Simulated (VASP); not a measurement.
# TlCl: relaxation with set parts of the cell free, by free to move

TlCl, P1 (no. 1), 2 atoms in the cell. PBE, constrained relaxation; PAW potentials Tl_d, Cl (PBE set).

| Free to move | Volume (Å³/atom) | Pressure in a fresh run at the final cell (GPa) | Pressure printed at the end of the relaxation (GPa) | Ionic steps, all stages | Electronic steps, all stages |
|---|---|---|---|---|---|
| atoms | 28.636 | 0.53 | 0.53 | 7 | 52 |
| atoms, shape and volume | 29.263 | 0.02 | 0.02 | 7 | 58 |
| atoms and shape at fixed volume | 28.636 | 0.53 | 0.53 | 11 | 80 |
| shape alone | 28.636 | 0.55 | 0.55 | 9 | 62 |
| shape and volume | 29.294 | -0.01 | -0.01 | 11 | 77 |
| volume alone | 29.271 | 0.01 | 0.01 | 7 | 57 |
| atoms and volume | 29.237 | 0.04 | 0.04 | 5 | 49 |
| atoms and the z components of the lattice | 29.038 | 0.20 | 0.19 | 9 | 64 |
| atoms and the x and y components of the lattice | 29.143 | 0.12 | 0.11 | 9 | 67 |
| atoms and the y and z components of the lattice | 29.129 | 0.12 | 0.12 | 10 | 71 |

Limits: the start was distorted on purpose (random strain, atoms moved at random), so the space group given is the start's and not the crystal's.

## Input of the first row

INCAR.step1:
```
PREC = Accurate
ENCUT = 350
EDIFF = 1E-6
ISMEAR = 0
SIGMA = 0.05
LREAL = F
LASPH = T
NELM = 100
ALGO = Normal
LWAVE = F
LCHARG = F
IBRION = 2
NSW = 80
ISIF = 2
EDIFFG = -0.01
POTIM = 0.5
ISYM = 0
KPAR = 4
```

INCAR.step3, as INCAR.step1 but for:
```
- IBRION = 2
- NSW = 80
- EDIFFG = -0.01
- POTIM = 0.5
+ NSW = 0
```

KPOINTS:
```
k-points
0
Gamma
  5 5 5
```

POSCAR.step1:
```
TlCl
1.0
    3.8472500000     -0.0092310000     -0.0039590000
   -0.0092310000      3.8687110000      0.0196970000
   -0.0039590000      0.0196970000      3.8479780000
Tl Cl
1 1
Direct
    0.0099310000     -0.0005040000     -0.0006980000
    0.4900690000      0.5005040000      0.5006980000
```

POSCAR.step3:
```
TlCl
1.0
    3.8472500000     -0.0092310000     -0.0039590000
   -0.0092310000      3.8687110000      0.0196970000
   -0.0039590000      0.0196970000      3.8479780000
Tl Cl
1 1
Direct
    0.0057118160      0.9994354401      0.9995044135
    0.4942881840      0.5005645599      0.5004955865
```

Commands (each step's output is kept before the next begins):
```
cat potpaw_PBE.64/Tl_d/POTCAR potpaw_PBE.64/Cl/POTCAR > POTCAR
cp INCAR.step1 INCAR
cp POSCAR.step1 POSCAR
mpirun -np 4 vasp_std > vasp.out
cp CONTCAR POSCAR
mpirun -np 4 vasp_std > vasp.out
cp CONTCAR POSCAR
cp INCAR.step3 INCAR
cp POSCAR.step3 POSCAR
mpirun -np 4 vasp_std > vasp.out
```

Changes of the last row against the first:
```
(steps 1 and 2)
- ISIF = 2
+ ISIF = 3
+ LATTICE_CONSTRAINTS = .FALSE. .TRUE. .TRUE.
```

VASP 6.6.1 took 19 s on 4 cores (AMD EPYC 9R45 (Zen 5)), a shared host.
